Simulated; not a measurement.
The system is AlAu2.

```xyz
3
Lattice="-1.6715 1.6715 4.3991 1.6715 -1.6715 4.3991 1.6715 1.6715 -4.3991" Properties=species:S:1:pos:R:3 pbc="T T T"
Au    0.0000    0.0000    3.0242
Au    0.0000    0.0000    5.7740
Al    0.0000    0.0000    0.0000
```

The cell comes from a database or a generator and needn't be the stable form of this composition.

```yaml
Program: an electronic-structure code
Task: single point
Functional: PBE
Potentials_or_basis: built-in PAW
Cutoff: "420 eV (not typed: the program's choice for these potentials)"
k_mesh: 11 × 11 × 11
Occupations: fermi-dirac, width 0.05 eV
Spin: no spin polarisation
```

On this cell: pressure 4.0 GPa; largest force 0.022 eV/Å; band gap on the k mesh none (metal or under the smearing width).

The same run follows on a disturbed copy (atoms moved at random, drawn with an rms of 0.05 Å):

```xyz
3
Lattice="-1.6715 1.6715 4.3991 1.6715 -1.6715 4.3991 1.6715 1.6715 -4.3991" Properties=species:S:1:pos:R:3 pbc="T T T"
Au   -0.0090    0.0052    2.9721
Au   -0.0379    0.0234    5.7859
Al   -0.0211   -0.0148   -0.0259
```

Task: What changes?

Result: The energy (extrapolated to zero smearing) moves by +6.5 meV/atom; pressure 4.0 GPa; largest force 0.541 eV/Å; band gap on the k mesh none (metal or under the smearing width).

Forces in eV/Å, atoms in the order of the input:
```
Au  -0.102  0.019  0.501
Au   0.109 -0.111 -0.518
Al  -0.007  0.092  0.017
```

Stress tensor (GPa, compression positive):
```
 4.51 -0.04 -0.40
-0.04  4.51  0.26
-0.40  0.26  2.86
```

Of two timed runs behind this (PBE single point; inputs of 3 atoms), the shorter took 5.8 s of wall time and the longer 36 s, on 2 threads of Arm Neoverse V1. Launch command: `dft run input.yaml --threads 2 --pin off --max-ram 5120MiB --backend cpu --events-out ev --progress --plain --runs-dir out`. The hosts were shared, and the program was a development build.
